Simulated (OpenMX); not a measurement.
# Cu2O (Cuprite) (Pn-3m) in OpenMX: further runs

The runs below take Cu2O (Cuprite) through single point, equation of state, with PBE.

Program: OpenMX 3.8.5. These are calculated values, not measurements. Logs are shortened: lines on timing, memory, paths and dates and some standing lists are left out, and cuts for length are marked.

### 1 The structure

Symmetry: Pn-3m, No. 224, cubic system. Conventional cell: a = 4.260 Å, b = 4.260 Å, c = 4.260 Å, α = 90.00°, β = 90.00°, γ = 90.00°. Cu (site symmetry -3m) is surrounded by 2 O at 1.84 Å. Around O (site symmetry -43m) lie 4 Cu at 1.84 Å.

### 2 Single point, PBE, 12.88 Å³/atom

File Cu2O.dat:

```
System.CurrrentDirectory             ./
System.Name                          Cu2O
DATA.PATH                            ./DFT_DATA13
level.of.stdout                      1
level.of.fileout                     0
Species.Number                       2
<Definition.of.Atomic.Species
  Cu  Cu6.0H-s2p2d1          Cu_PBE13H
  O   O6.0-s2p2              O_PBE13
Definition.of.Atomic.Species>

Atoms.Number                         6
Atoms.SpeciesAndCoordinates.Unit     FRAC
<Atoms.SpeciesAndCoordinates
    1  Cu    0.7500000000    0.2500000000    0.7500000000   9.500  9.500
    2  Cu    0.7500000000    0.7500000000    0.2500000000   9.500  9.500
    3  Cu    0.2500000000    0.7500000000    0.7500000000   9.500  9.500
    4  Cu    0.2500000000    0.2500000000    0.2500000000   9.500  9.500
    5  O     0.5000000000    0.5000000000    0.5000000000   3.000  3.000
    6  O     0.0000000000    0.0000000000    0.0000000000   3.000  3.000
Atoms.SpeciesAndCoordinates>

Atoms.UnitVectors.Unit               Ang
<Atoms.UnitVectors
     4.2600000000    0.0000000000    0.0000000000
     0.0000000000    4.2600000000    0.0000000000
     0.0000000000    0.0000000000    4.2600000000
Atoms.UnitVectors>

scf.XcType                           GGA-PBE
scf.SpinPolarization                 off
scf.ElectronicTemperature            580.226
scf.energycutoff                     500.0
scf.maxIter                          100
scf.EigenvalueSolver                 band
scf.Kgrid                            7 7 7
scf.Mixing.Type                      rmm-diisk
scf.Init.Mixing.Weight               0.05
scf.Min.Mixing.Weight                0.001
scf.Max.Mixing.Weight                0.3
scf.Mixing.History                   25
scf.Mixing.StartPulay                8
scf.criterion                        1.0e-8
MD.Type                              nomd
```

Potentials or basis: OpenMX 2013 PBE set, Cu6.0H-s2p2d1, O6.0-s2p2, fixed grid of 56 × 56 × 56 points.

On the command line:

```bash
openmx Cu2O.dat -nt 1 > Cu2O.std
```

Cu2O.out:

```text
Required cutoff energy (Ryd) for 3D-grids = 500.0000
      Used cutoff energy (Ryd) for 3D-grids = 477.5941, 477.5941, 477.5941
  Num. of grids of a-, b-, and c-axes = 56, 56, 56

  Num.Grid1.    56
  Num.Grid2.    56
  Num.Grid3.    56

  Cell_Volume =    521.705367138884 (Bohr^3)
  GridVol     =      0.002970716604 (Bohr^3)
  Cell vectors (bohr) of the grid cell (gtv)
    gtv_a =  0.143754155560,  0.000000000000,  0.000000000000
    gtv_b =  0.000000000000,  0.143754155560,  0.000000000000
    gtv_c =  0.000000000000,  0.000000000000,  0.143754155560
    |gtv_a| =  0.143754155560
    |gtv_b| =  0.143754155560
    |gtv_c| =  0.143754155560

***********************************************************

***********************************************************
                  SCF history at MD= 1
***********************************************************

   SCF=   1  NormRD=  1.000000000000  Uele= -125.045357093455
   SCF=   2  NormRD=  3.145104812122  Uele= -124.630418545131
   SCF=   3  NormRD=  3.116656910752  Uele= -124.598815060022
   SCF=   4  NormRD=  1.812288723034  Uele= -122.874958866979
   SCF=   5  NormRD=  1.312639932036  Uele= -121.973586342029
   SCF=   6  NormRD=  0.953175848064  Uele= -121.661849211705
   SCF=   7  NormRD=  0.676357675195  Uele= -121.543002258986
   SCF=   8  NormRD=  0.475641239666  Uele= -121.483661862944
   SCF=   9  NormRD=  0.009073061924  Uele= -121.377568415219
   SCF=  10  NormRD=  0.001254812913  Uele= -121.369261893377
   SCF=  11  NormRD=  0.000847620205  Uele= -121.369088133505
   SCF=  12  NormRD=  0.000035480775  Uele= -121.369329719732
   SCF=  13  NormRD=  0.000007213612  Uele= -121.369340451654
   SCF=  14  NormRD=  0.000000241947  Uele= -121.369338352207
   SCF=  15  NormRD=  0.000000019691  Uele= -121.369337980581
   SCF=  16  NormRD=  0.000000004340  Uele= -121.369337979983

***********************************************************
        Total energy (Hartree) at MD = 1
***********************************************************

  Uele.       -121.369337979983

  Ukin.        480.324052715026
  UH0.       -7190.650135833432
  UH1.           0.050480344142
  Una.        -493.289401684811
  Unl.          -2.122156209655
  Uxc0.        -47.108173841594
  Uxc1.        -47.108173841594
  Ucore.      6476.584798019274
  Uhub.          0.000000000000
  Ucs.           0.000000000000
  Uzs.           0.000000000000
  Uzo.           0.000000000000
  Uef.           0.000000000000
  UvdW           0.000000000000
  Utot.       -823.318710332644

  Note:

  Utot = Ukin+UH0+UH1+Una+Unl+Uxc0+Uxc1+Ucore+Uhub+Ucs+Uzs+Uzo+Uef+UvdW

  Uene:   band energy
  Ukin:   kinetic energy
  UH0:    electric part of screened Coulomb energy
  UH1:    difference electron-electron Coulomb energy
  Una:    neutral atom potential energy
  Unl:    non-local potential energy
  Uxc0:   exchange-correlation energy for alpha spin
  Uxc1:   exchange-correlation energy for beta spin
  Ucore:  core-core Coulomb energy
  Uhub:   LDA+U energy
  Ucs:    constraint energy for spin orientation
  Uzs:    Zeeman term for spin magnetic moment
  Uzo:    Zeeman term for orbital magnetic moment
  Uef:    electric energy by electric field
  UvdW:   semi-empirical vdW energy

  (see also PRB 72, 045121(2005) for the energy contributions)

  Chemical potential (Hartree)      -0.190240671618

***********************************************************
           Eigenvalues (Hartree) of SCF KS-eq.
***********************************************************

   Chemical Potential (Hatree) =  -0.19024067161808
   Number of States            =  88.00000000000003
   Eigenvalues
              Up-spin           Down-spin

   kloop=0
   k1=  -0.42857 k2=  -0.42857 k3=  -0.42857

    1   -4.33511992997654  -4.33511992997654
    2   -4.33511992770406  -4.33511992770406
    3   -4.33511962524912  -4.33511962524912
    4   -4.33508282322841  -4.33508282322841
    5   -2.77539556426373  -2.77539556426373
    6   -2.77500031943985  -2.77500031943985
[... 42 lines left out ...]
   49   -0.00739132075724  -0.00739132075724
   50   -0.00739111131777  -0.00739111131777
   [... 18 higher levels ...]
[... 52 lines left out ...]
   49   -0.00137904127269  -0.00137904127269
   50    0.00210171165454   0.00210171165454
   [... 18 higher levels ...]

   [... 169 further k-points ...]

   kloop=171
   k1=   0.00000 k2=  -0.00000 k3=   0.00000

    1   -4.33512546523183  -4.33512546523183
    2   -4.33512546361430  -4.33512546361430
    3   -4.33512546177781  -4.33512546177781
    4   -4.33510636262244  -4.33510636262244
    5   -2.77539918683691  -2.77539918683691
    6   -2.77498982161155  -2.77498982161155
[... 42 lines left out ...]
   49    0.11371937555503   0.11371937555503
   50    0.11371938120208   0.11371938120208
   [... 18 higher levels ...]

***********************************************************
                   Mulliken populations
[... 29 lines left out ...]
  py          1    0.069109214  0.069109214   0.138218429   0.000000000
  pz          1    0.069109202  0.069109202   0.138218404   0.000000000
   sum over m      0.207327567  0.207327567   0.414655135   0.000000000
   sum over m+mul  3.205802555  3.205802555   6.411605111   0.000000000
  d3z^2-r^2   0    0.996437770  0.996437770   1.992875540   0.000000000
  dx^2-y^2    0    0.996437767  0.996437767   1.992875533   0.000000000
  dxy         0    0.951197207  0.951197207   1.902394415   0.000000000
  dxz         0    0.951197192  0.951197192   1.902394384   0.000000000
  dyz         0    0.951197242  0.951197242   1.902394484   0.000000000
   sum over m      4.846467178  4.846467178   9.692934357   0.000000000
   sum over m+mul  4.846467178  4.846467178   9.692934357   0.000000000

    2   Cu          Up spin      Down spin     Sum           Diff
            multiple
  s           0    1.000073400  1.000073400   2.000146800   0.000000000
   sum over m      1.000073400  1.000073400   2.000146800   0.000000000
  s           1    0.338145810  0.338145810   0.676291620   0.000000000
   sum over m      0.338145810  0.338145810   0.676291620   0.000000000
   sum over m+mul  1.338219210  1.338219210   2.676438420   0.000000000
  px          0    0.999491663  0.999491663   1.998983326   0.000000000
  py          0    0.999491662  0.999491662   1.998983325   0.000000000
  pz          0    0.999491663  0.999491663   1.998983325   0.000000000
   sum over m      2.998474988  2.998474988   5.996949976   0.000000000
  px          1    0.069109149  0.069109149   0.138218298   0.000000000
  py          1    0.069109215  0.069109215   0.138218430   0.000000000
  pz          1    0.069109201  0.069109201   0.138218403   0.000000000
   sum over m      0.207327565  0.207327565   0.414655131   0.000000000
   sum over m+mul  3.205802553  3.205802553   6.411605107   0.000000000
  d3z^2-r^2   0    0.996437768  0.996437768   1.992875535   0.000000000
  dx^2-y^2    0    0.996437766  0.996437766   1.992875532   0.000000000
  dxy         0    0.951197195  0.951197195   1.902394390   0.000000000
  dxz         0    0.951197199  0.951197199   1.902394399   0.000000000
  dyz         0    0.951197249  0.951197249   1.902394497   0.000000000
   sum over m      4.846467177  4.846467177   9.692934354   0.000000000
   sum over m+mul  4.846467177  4.846467177   9.692934354   0.000000000
[... 49 lines left out ...]
    5    O          Up spin      Down spin     Sum           Diff
            multiple
  s           0    0.894352371  0.894352371   1.788704743   0.000000000
   sum over m      0.894352371  0.894352371   1.788704743   0.000000000
  s           1    0.000083184  0.000083184   0.000166369   0.000000000
   sum over m      0.000083184  0.000083184   0.000166369   0.000000000
   sum over m+mul  0.894435556  0.894435556   1.788871112   0.000000000
  px          0    0.785657055  0.785657055   1.571314109   0.000000000
  py          0    0.785656796  0.785656796   1.571313591   0.000000000
  pz          0    0.785656850  0.785656850   1.571313699   0.000000000
   sum over m      2.356970700  2.356970700   4.713941400   0.000000000
  px          1   -0.010794690 -0.010794690  -0.021589379   0.000000000
  py          1   -0.010794720 -0.010794720  -0.021589441   0.000000000
  pz          1   -0.010794716 -0.010794716  -0.021589433   0.000000000
   sum over m     -0.032384126 -0.032384126  -0.064768253   0.000000000
   sum over m+mul  2.324586573  2.324586573   4.649173147   0.000000000

    6    O          Up spin      Down spin     Sum           Diff
            multiple
  s           0    0.894352371  0.894352371   1.788704743   0.000000000
   sum over m      0.894352371  0.894352371   1.788704743   0.000000000
  s           1    0.000083184  0.000083184   0.000166369   0.000000000
   sum over m      0.000083184  0.000083184   0.000166369   0.000000000
   sum over m+mul  0.894435556  0.894435556   1.788871112   0.000000000
  px          0    0.785657055  0.785657055   1.571314109   0.000000000
  py          0    0.785656796  0.785656796   1.571313591   0.000000000
  pz          0    0.785656850  0.785656850   1.571313699   0.000000000
   sum over m      2.356970700  2.356970700   4.713941400   0.000000000
  px          1   -0.010794690 -0.010794690  -0.021589379   0.000000000
  py          1   -0.010794720 -0.010794720  -0.021589441   0.000000000
  pz          1   -0.010794716 -0.010794716  -0.021589433   0.000000000
   sum over m     -0.032384126 -0.032384126  -0.064768253   0.000000000
   sum over m+mul  2.324586573  2.324586573   4.649173147   0.000000000

***********************************************************
       xyz-coordinates (Ang) and forces (Hartree/Bohr)
***********************************************************

<coordinates.forces
  6
    1    Cu     3.19500   1.06500   3.19500   0.000000000193 -0.000000000114  0.000000000114
    2    Cu     3.19500   3.19500   1.06500   0.000000000193  0.000000000114 -0.000000000114
    3    Cu     1.06500   3.19500   3.19500   0.000000000193 -0.000000000114 -0.000000000114
    4    Cu     1.06500   1.06500   1.06500   0.000000000194  0.000000000114  0.000000000114
    5     O     2.13000   2.13000   2.13000  -0.000000000663  0.000000000265  0.000000000012
    6     O     0.00000   0.00000   0.00000  -0.000000000112 -0.000000000265 -0.000000000012
coordinates.forces>

***********************************************************
       Fractional coordinates of the final structure
***********************************************************

     1     Cu     0.75000000000000   0.25000000000000   0.75000000000000
     2     Cu     0.75000000000000   0.75000000000000   0.25000000000000
     3     Cu     0.25000000000000   0.75000000000000   0.75000000000000
     4     Cu     0.25000000000000   0.25000000000000   0.25000000000000
     5      O     0.50000000000000   0.50000000000000   0.50000000000000
     6      O     0.00000000000000   0.00000000000000   0.00000000000000
```

Wall time 2.9 min (1 thread of Arm Neoverse N1, shared host); peak memory 1 GiB.

Results:

```yaml
Free_energy: -22403.6434 eV
Band_gap_on_the_k_mesh: 0.75 eV, direct
Mulliken_charges: Cu +0.22; O -0.44 e
```

Caveat: the transition metal has a single d function, too few for pressures, volumes and moments; Mulliken charges move with the basis; an odd mesh through Γ misses points on the zone boundary, where band edges often lie; the basis of atomic orbitals isn't converged, which shifts pressures, moduli and gaps.

### 3 Single point, PBE, 12.63 Å³/atom (volume scaled by 0.98)

Changes to Cu2O.dat since step 2:

```diff
@@ -24,5 +24,5 @@
 <Atoms.UnitVectors
-     4.2600000000    0.0000000000    0.0000000000
-     0.0000000000    4.2600000000    0.0000000000
-     0.0000000000    0.0000000000    4.2600000000
+     4.2314085345    0.0000000000    0.0000000000
+     0.0000000000    4.2314085345    0.0000000000
+     0.0000000000    0.0000000000    4.2314085345
 Atoms.UnitVectors>
@@ -32,3 +32,2 @@
 scf.ElectronicTemperature            580.226
-scf.energycutoff                     500.0
 scf.maxIter                          100
@@ -44 +43,3 @@
 MD.Type                              nomd
+scf.Ngrid                            56 56 56
+scf.energycutoff                     500.0
```

Potentials or basis: OpenMX 2013 PBE set, Cu6.0H-s2p2d1, O6.0-s2p2, fixed grid of 56 × 56 × 56 points.

On the command line:

```bash
openmx Cu2O.dat -nt 1 > Cu2O.std
```

Run time: 3 min. Hardware: 1 thread of Arm Neoverse N1, shared host; peak memory 1.1 GiB.

Results (log left out):

* Free energy: -22403.5796 eV
* Band gap on the k mesh: 0.81 eV, direct
* Mulliken charges: Cu +0.22; O -0.43 e

Caveat: the transition metal has a single d function, too few for pressures, volumes and moments; Mulliken charges move with the basis; an odd mesh through Γ misses points on the zone boundary, where band edges often lie; the basis of atomic orbitals isn't converged, which shifts pressures, moduli and gaps.

### 4 Single point, PBE, 13.14 Å³/atom (volume scaled by 1.02)

Changes to Cu2O.dat since step 3:

```diff
@@ -24,5 +24,5 @@
 <Atoms.UnitVectors
-     4.2314085345    0.0000000000    0.0000000000
-     0.0000000000    4.2314085345    0.0000000000
-     0.0000000000    0.0000000000    4.2314085345
+     4.2882127427    0.0000000000    0.0000000000
+     0.0000000000    4.2882127427    0.0000000000
+     0.0000000000    0.0000000000    4.2882127427
 Atoms.UnitVectors>
```

On the command line:

```bash
openmx Cu2O.dat -nt 1 > Cu2O.std
```

Wall time 2.9 min (1 thread of Arm Neoverse N1, shared host); peak memory 0.91 GiB.

The run converged. Its results:

```yaml
Free_energy: -22403.6836 eV
Band_gap_on_the_k_mesh: 0.70 eV, direct
Mulliken_charges: Cu +0.22; O -0.44 e
```

Caveat: the transition metal has a single d function, too few for pressures, volumes and moments; Mulliken charges move with the basis; an odd mesh through Γ misses points on the zone boundary, where band edges often lie; the basis of atomic orbitals isn't converged, which shifts pressures, moduli and gaps.

### 5 Single point, PBE, 12.37 Å³/atom (volume scaled by 0.96)

Changes to Cu2O.dat since step 4:

```diff
@@ -24,5 +24,5 @@
 <Atoms.UnitVectors
-     4.2882127427    0.0000000000    0.0000000000
-     0.0000000000    4.2882127427    0.0000000000
-     0.0000000000    0.0000000000    4.2882127427
+     4.2024253747    0.0000000000    0.0000000000
+     0.0000000000    4.2024253747    0.0000000000
+     0.0000000000    0.0000000000    4.2024253747
 Atoms.UnitVectors>
```

On the command line:

```bash
openmx Cu2O.dat -nt 1 > Cu2O.std
```

It took 3.1 min on 1 thread of Arm Neoverse N1, shared host; peak memory 1.1 GiB.

The run converged. Its results:

- Free energy: -22403.4880 eV
- Band gap on the k mesh: 0.87 eV, direct
- Mulliken charges: Cu +0.22; O -0.43 e

Caveat: the transition metal has a single d function, too few for pressures, volumes and moments; Mulliken charges move with the basis; an odd mesh through Γ misses points on the zone boundary, where band edges often lie; the basis of atomic orbitals isn't converged, which shifts pressures, moduli and gaps.

### 6 Single point, PBE, 13.40 Å³/atom (volume scaled by 1.04)

Changes to Cu2O.dat since step 5:

```diff
@@ -24,5 +24,5 @@
 <Atoms.UnitVectors
-     4.2024253747    0.0000000000    0.0000000000
-     0.0000000000    4.2024253747    0.0000000000
-     0.0000000000    0.0000000000    4.2024253747
+     4.3160590603    0.0000000000    0.0000000000
+     0.0000000000    4.3160590603    0.0000000000
+     0.0000000000    0.0000000000    4.3160590603
 Atoms.UnitVectors>
```

Potentials or basis: OpenMX 2013 PBE set, Cu6.0H-s2p2d1, O6.0-s2p2, fixed grid of 56 × 56 × 56 points.

On the command line:

```bash
openmx Cu2O.dat -nt 1 > Cu2O.std
```

It took 2.6 min on 1 thread of Arm Neoverse N1, shared host; peak memory 0.96 GiB.

It converged, with:

| Property | Result |
| --- | --- |
| Free energy | -22403.6975 eV |
| Band gap on the k mesh | 0.65 eV, direct |
| Mulliken charges | Cu +0.22; O -0.44 e |

Caveat: the transition metal has a single d function, too few for pressures, volumes and moments; Mulliken charges move with the basis; an odd mesh through Γ misses points on the zone boundary, where band edges often lie; the basis of atomic orbitals isn't converged, which shifts pressures, moduli and gaps.

### 7 Single point, PBE, 12.11 Å³/atom (volume scaled by 0.94)

Changes to Cu2O.dat since step 6:

```diff
@@ -24,5 +24,5 @@
 <Atoms.UnitVectors
-     4.3160590603    0.0000000000    0.0000000000
-     0.0000000000    4.3160590603    0.0000000000
-     0.0000000000    0.0000000000    4.3160590603
+     4.1730368231    0.0000000000    0.0000000000
+     0.0000000000    4.1730368231    0.0000000000
+     0.0000000000    0.0000000000    4.1730368231
 Atoms.UnitVectors>
```

On the command line:

```bash
openmx Cu2O.dat -nt 1 > Cu2O.std
```

It took 3.1 min on 1 thread of Arm Neoverse N1, shared host; peak memory 1.1 GiB.

The run converged. Its results:

```
Free energy            : -22403.3602 eV
Band gap on the k mesh : 0.94 eV, direct
Mulliken charges       : Cu +0.21; O -0.43 e
```

Caveat: the transition metal has a single d function, too few for pressures, volumes and moments; Mulliken charges move with the basis; an odd mesh through Γ misses points on the zone boundary, where band edges often lie; the basis of atomic orbitals isn't converged, which shifts pressures, moduli and gaps.

### 8 Single point, PBE, 13.66 Å³/atom (volume scaled by 1.06)

Changes to Cu2O.dat since step 7:

```diff
@@ -24,5 +24,5 @@
 <Atoms.UnitVectors
-     4.1730368231    0.0000000000    0.0000000000
-     0.0000000000    4.1730368231    0.0000000000
-     0.0000000000    0.0000000000    4.1730368231
+     4.3435506235    0.0000000000    0.0000000000
+     0.0000000000    4.3435506235    0.0000000000
+     0.0000000000    0.0000000000    4.3435506235
 Atoms.UnitVectors>
```

On the command line:

```bash
openmx Cu2O.dat -nt 1 > Cu2O.std
```

Run time: 2.6 min. Hardware: 1 thread of Arm Neoverse N1, shared host; peak memory 0.94 GiB.

It converged, with:

| Quantity | Value |
| --- | --- |
| Free energy | -22403.6921 eV |
| Band gap on the k mesh | 0.60 eV, direct |
| Mulliken charges | Cu +0.22; O -0.45 e |

Caveat: the transition metal has a single d function, too few for pressures, volumes and moments; Mulliken charges move with the basis; an odd mesh through Γ misses points on the zone boundary, where band edges often lie; the basis of atomic orbitals isn't converged, which shifts pressures, moduli and gaps.

### 9 Equation of state, PBE

Potentials or basis: OpenMX 2013 PBE set, Cu6.0H-s2p2d1, O6.0-s2p2, fixed grid of 56 × 56 × 56 points.

This step only gathers the single runs of the series.

It converged, with:

| Property | Result |
| --- | --- |
| Equilibrium volume | 13.46 Å³/atom (rough: see the caveat) |
| Bulk modulus | 108 GPa (rough) |

Energy against volume, from the lowest point:
```tsv
volume (Å³/atom)	energy (meV/atom)
12.112	56.22
12.369	34.91
12.627	19.66
12.885	9.01
13.142	2.31
13.400	0.00
13.658	0.91
```

Caveat: the transition metal has a single d function, too few for pressures, volumes and moments; volumes in these bases differ from converged ones by about 1 %, for some elements by several; the fit is rough or its minimum lies at the end of the range; the basis of atomic orbitals isn't converged, which shifts pressures, moduli and gaps; the run has no spin polarisation.
